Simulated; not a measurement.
## HgTe (distorted cell): a check of forces and pressure against finite differences

Run with the DFT code, driven from Python.

The script, `hgte.py`:
```python
'''Do the forces of HgTe match the slope of the free energy, distorted.'''

from dataclasses import dataclass

import dft as az
import numpy as np


@dataclass
class RunConfig:
    functional: str = 'PBE'
    dispersion: str = 'd3bjatm'
    smearing: str = 'Fermi-Dirac'
    smearing_width: float = 0.05
    cutoff: int = 540
    kmesh: tuple[int, ...] = (4, 4, 4)
    tolerance: float = 1e-09


cfg = RunConfig()

VECTORS = np.array([
    [0.01165, 3.25024, 3.07508],
    [3.2691, -0.08248, 3.1692],
    [3.17955, 3.25481, 0.00708],
])
SITES = [
    ('Hg', (0.01263, 0.99459, 0.00285)),
    ('Te', (0.24814, 0.25959, 0.25329)),
]


def build(cell):
    crystal = az.Crystal(lattice=az.Lattice.of(cell))
    for symbol, position in SITES:
        crystal = crystal.atom(symbol, position)
    return crystal

def solve(crystal):
    return (
        crystal.calculation()
        .functional(cfg.functional, dispersion=cfg.dispersion)
        .occupations(cfg.smearing, width=cfg.smearing_width)
        .basis(cfg.cutoff, xc_grid=2)
        .kpoints(*cfg.kmesh)
        .scf(tolerance=cfg.tolerance)
        .forces()
        .stress()
        .run(threads=1)
    ).report


centre = solve(build(VECTORS))
start = build(VECTORS)
# central difference: F = -(E(+h) - E(-h)) / 2h
print(f'force on atom 0 along x: analytic {centre["forces_ev_ang"][0][0]:.4f} eV/A')
for h in (0.004, 0.016):
    shift = np.eye(3)[0] * h @ np.linalg.inv(VECTORS)
    plus, minus = (solve(start.move(0, to=np.array(SITES[0][1]) + sign * shift))['lagrangian_ev'] for sign in (1, -1))
    print(f'  step {h} A: numerical {-(plus - minus) / (2 * h):.4f} eV/A')
# P = -dF/dV; the difference feels the change of the plane-wave count with the cell
volume = abs(np.linalg.det(VECTORS))
larger, smaller = (solve(build(VECTORS * (1 + sign * 0.005) ** (1 / 3)))['lagrangian_ev'] for sign in (1, -1))
numerical = -(larger - smaller) / (0.01 * volume) * 160.21766
print(f'pressure: analytic {np.trace(centre["stress_gpa"]) / 3:.3f}, numerical {numerical:.3f} GPa')
```

```console
$ python hgte.py
DeckWarning: output.stress: scf.convergence.dr2_threshold = 1e-9 eV is looser than the 2e-10 eV advised for a printed stress (1e-10 eV for each atom of the cell: 2). What an SCF threshold leaves in a stress goes as its square root, and in the free energy as [...]
force on atom 0 along x: analytic 0.0201 eV/A
  step 0.004 A: numerical 0.0201 eV/A
  step 0.016 A: numerical 0.0201 eV/A
pressure: analytic 3.360, numerical 3.361 GPa
```
(Warnings from the package without file and line, shortened.)

What to keep in mind:
- The gap on the mesh is very small: such values hang on mesh and functional, which can close or open them.
- Pressure is positive in compression.
- Spin-orbit coupling, which matters for elements this heavy, is left out.
- The cell is a database structure, distorted on purpose.
- The central difference errs as the square of the step, so the shorter step is the fairer test; what remains comes from the finite grid and the SCF threshold.
- Run time: 38 s on 1 thread of Intel(R) Xeon(R) Platinum 8259CL CPU @ 2.50GHz (Skylake/Cascade Lake) (shared host), peak memory 0.5 GiB.
